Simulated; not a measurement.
Crystal: CuO.

```
Cu O
1.0
     2.34465   -1.71340    0.00000
     2.34465    1.71340    0.00000
    -0.86055    0.00000    5.05944
Cu O
2 2
Direct
  0.00320 0.49680 0.00000
  0.49680 0.00320 0.50000
  0.57140 0.40560 0.25370
  0.40560 0.57140 0.75370
```

Base run:

```yaml
Program: an electronic-structure code
Functional: PBEsol
Potentials_or_basis: built-in PAW
Cutoff: "420 eV (not typed: the program's choice for these potentials)"
k_mesh: 10 × 10 × 5
Occupations: fermi-dirac, width 0.05 eV
Spin: no spin polarisation
```

Its results: band gap on the k mesh none (metal or under the smearing width); pressure -2.7 GPa; largest force 0.757 eV/Å.

**Question.** The run is repeated on the same cell with these changes: hubbard terms from none to Cu d U = 5.3 eV; hubbard projectors from none to ortho-atomic (the default). What comes out?

**Answer.** Band gap on the k mesh none (metal or under the smearing width); pressure -0.1 GPa; largest force 0.795 eV/Å.

Caveats: the run has no spin polarisation; the PAW data sets come from PBE, with cores solved anew for the run's functional, which leaves a small shift of forces and pressure; semilocal functionals often make such compounds metallic where correlation or magnetic order opens a gap, which also shifts bond lengths (some runs); U without spin polarisation on a metal has little footing (some runs).

Cost: of two timed runs behind this (inputs of 4 atoms), the shorter needed 18 s of wall time and the longer 28 s, on 2 threads of Arm Neoverse V1 or Arm Neoverse V2. For example: PBEsol+U band structure, 18 s. Launch command: `dft run input.yaml --threads 2 --pin off --max-ram 5632MiB --backend cpu --events-out ev --progress --plain --runs-dir out`. The hosts were shared with other jobs. The program was a development build.
